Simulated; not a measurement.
Here is a calculation.

Contents of input.yaml:

```yaml
crystal:
  lattice:
    - [3.1574200603, 0.0, 0.0]
    - [-1.5787100301, 2.7344059826, 0.0]
    - [0.0, 0.0, 4.856693]
  atoms:
    - { symbol: Nb, position: [0.3333333333, 0.6666666667, 0.74758] }
    - { symbol: Nb, position: [0.6666666667, 0.3333333333, 0.25242] }
    - { symbol: "N", position: [0.0, 0.0, 0.5] }
hamiltonian:
  xc: rpbe
  pseudopotentials: { kind: paw }
kpoints:
  mp_grid: { grid: [10, 10, 6] }
scf:
  occupations: { method: fermi_dirac, width: 0.05 }
output:
  forces: true
  stress: true
  eigenvalues: true
relax:
  f_tol: 0.01
  max_steps: 40
  cell: { stress_tol: 0.05 }
```

Potentials or basis: built-in PAW.

Command:

```sh
$ dft run input.yaml --threads 2 --pin off --max-ram 5632MiB --backend cpu --events-out ev --progress --plain --runs-dir out
```

(1) Estimate the band gap on the k mesh.

(2) Estimate the relaxed cell.

(3) Predict the relaxed volume.

## Answers

(1) none (metal or under the smearing width).

(2) a = 3.156 Å, b = 3.156 Å, c = 4.866 Å, α = 90.00°, β = 90.00°, γ = 120.00°.

(3) 14.00 Å³/atom.

Caveat: the PAW data sets come from PBE, with cores solved anew for the run's functional, which leaves a small shift of forces and pressure.

Timing: the RPBE cell relaxation behind this (3 atoms in its input) needed 9 s (wall time) on 2 threads of Arm Neoverse V2, with a peak memory of 0.36 GiB. The host was shared with other jobs. The program was a development build.
